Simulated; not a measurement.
# Settings compared: LaNi2

Launch command:

```bash
dft run input.yaml --threads 1 --pin off --max-ram 2560MiB --backend cpu --events-out ev --progress --plain --runs-dir out
```

Input:

```yaml
crystal:
  lattice:
    - [0.0, 3.637149, 3.637149]
    - [3.637149, 0.0, 3.637149]
    - [3.637149, 3.637149, 0.0]
  atoms:
    - { symbol: La, position: [0.0, 0.0, 0.0] }
    - { symbol: La, position: [0.25, 0.25, 0.25] }
    - { symbol: Ni, position: [0.625, 0.625, 0.625] }
    - { symbol: Ni, position: [0.125, 0.625, 0.625] }
    - { symbol: Ni, position: [0.625, 0.625, 0.125] }
    - { symbol: Ni, position: [0.625, 0.125, 0.625] }
  symmetry: { tolerance: 0.0003 }
kpoints:
  mp_grid: { grid: [4, 4, 4], shift: [0, 0, 0] }
magnetization:
  spin_polarized: false
scf:
  occupations: { method: gaussian, width: 0.0101 }
hamiltonian:
  pseudopotentials: { kind: paw }
  xc: pbe
basis:
  ecutwfc: 420
output:
  forces: true
  stress: true
  eigenvalues: true
```

Origin of the cell: a database entry, scaled a little.

Output of this run (shortened):

```
SCF iter   1: F=—  HF=-35860.923796 eV  Δρ=4.23e-3  dr2=1.46e-2  defer=3
SCF iter   2: F=—  HF=-35860.922114 eV  Δρ=1.17e-3  dr2=1.24e-3  defer=46
SCF iter   3: F=—  HF=-35860.921980 eV  Δρ=4.51e-4  dr2=2.72e-4  defer=22
SCF iter   4: F=—  HF=-35860.921965 eV  Δρ=1.15e-4  dr2=1.25e-5  defer=22
SCF iter   5: F=—  HF=-35860.921950 eV  Δρ=3.18e-5  dr2=7.25e-7  defer=22
SCF iter   6: F=-35860.921950 eV  HF=-35860.921950 eV  Δρ=1.03e-5  dr2=6.89e-8
SCF 1 converged in 6 iterations: F = -35860.921950 eV  dr2 = 6.89e-8
SCF converged after 6 iterations
Free energy (F): -35860.921950 eV
Harris-Foulkes:  -35860.921950 eV  (|F-HF|=4.54e-8)
Internal energy: -35860.920989 eV  (E = F + TS)
E sigma→0 (E₀):  -35860.921470 eV
Entropy (-TS):   -0.000961 eV (-0.160 meV/atom)
Fermi energy:    16.973183 eV
--- Per-component energies (eV) ---
  E_band       = -1163.670284
  E_kinetic    = 1531.753914
  E_local      = -17790.839782  (includes V_loc(G=0)·N_el)
  E_nonlocal   = 2739.959922
  E_hartree    = 7669.241300
  E_xc         = -622.525516
  E_vxc        = -738.869042  (∫ρ·V_xc dr)
  E_paw        = -17360.787148  (= ΣΔE_a)
  E_vpaw       = -2244.118139  (= ΣTr[D̂ρ^β])
  E_aug_tail   = 0.001877  (compensation charges beyond the density's cutoff)
  E_ewald      = -12027.725557
  E_smearing   = -0.000961  (= −TS)
  Σ components = -35860.921950   (vs F -35860.921950, Δ=0.00e0)
--- Forces (eV/Å), atoms counted from 1 ---
  atom   1  La     0.000000     0.000000     0.000000
  atom   2  La    -0.000000     0.000000    -0.000000
  atom   3  Ni     0.000000    -0.000000    -0.000000
  atom   4  Ni     0.000000    -0.000000     0.000000
  atom   5  Ni     0.000000    -0.000000     0.000000
  atom   6  Ni     0.000000    -0.000000    -0.000000
  max |Σ_I F_I| component: 4.05e-18 eV/Å
--- Stress (GPa, compression-positive) ---
        4.371452      -0.000000      -0.000000
       -0.000000       4.371452      -0.000000
       -0.000000       0.000000       4.371452
  P = ⅓ Tr σ = 4.3715 GPa (43.715 kbar)
```

The same input was run again with these changes:

1. `scf.lower_state_search` default → standard; `basis.xc_grid` default → 2; `hamiltonian.xc` pbe → rpbe
2. `scf.convergence.dr2_threshold` default → 1.0e-06; `magnetization` { spin_polarized: false } → { spin_polarized: true } (starts: ferro); typed moments: La1 1, La2 2, Ni3 2, Ni4 3, Ni5 2, Ni6 1
3. `scf.eigensolver.kind` default → davidson; `basis.precision` default → f64; `hamiltonian.dispersion` default → d3bj
4. `basis.ecutrho_ratio` default → 2; `scf.max_iter` default → 75

```
 run        end  SCF iterations  P (GPa)  max force component (eV/Å)  moment (μB)  ΔE(σ→0) (meV/atom)
base  converged               6     4.37                       0.000            –                   0
   1  converged               6     7.76                       0.000            –                   –
   2  converged              17     4.37                       0.000         0.09               -0.03
   3  converged               7    -0.66                       0.000            –                   –
   4  converged               6     4.82                       0.000            –               -6.53
```

Energies are compared only where functional, datasets, charge and starting cell are the same.

Not properties of the system: run 4 (a density cutoff below four times the waves').

Caveats of the base run: no spin polarisation, so a magnetic state may lie lower; no spin-orbit coupling, though heavy elements are present; the k mesh is coarse if the cell is a metal.

Run 1: forces of this functional can be a tenth off on datasets made under PBE.
Run 2: a starting moment was lost; the SCF threshold is loose for forces; typed moments were cut to what the open shells hold.
Run 4: the cutoff lies below the datasets' advice.

The base run took 1.6 s of wall time on 1 CPU thread(s) of a shared host, from the program's own first density.
